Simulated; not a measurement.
## Choice of functional: ScAg

```xyz
2
Lattice="3.4211 0.0000 0.0000 0.0000 3.4211 0.0000 0.0000 0.0000 3.4211" Properties=species:S:1:pos:R:3 pbc="T T T"
Sc    1.7106    1.7106    1.7106
Ag    0.0000    0.0000    0.0000
```

Atom numbers follow the list: Sc1, Ag2.

The cell is the one relaxed in the Materials Project (mp-11237), not relaxed further here; entries there can be hypothetical.

One fixed cell is solved with several functionals by full-potential LAPW, scalar-relativistically. A positive pressure means that the functional wants a larger cell.

The runs use a Γ-centred 10×10×10 k mesh, Fermi–Dirac smearing of 0.05 eV, basis error target 0.25 meV/atom, no spin polarisation.

Problem. Order the settings by the pressure that they give at this fixed cell, lowest first.
A. r²SCAN
B. LDA
C. PBEsol
D. PBE

Solution. B (-6.19 GPa), C (-2.81 GPa), A (-0.34 GPa), D (1.31 GPa).

```csv
setting,P (GPa),"lowest level at Γ above −25 eV, from the valence-band top or, without a gap, the Fermi level (eV)"
PBEsol,-2.81,-6.83
LDA,-6.19,-6.81
r²SCAN,-0.34,-7.21
PBE,1.31,-6.81
```

Time and hardware: 4 timed runs behind this (inputs of 2 atoms) took 18 to 24 s of wall time each, on one thread (processor not recorded). The program was a development build.
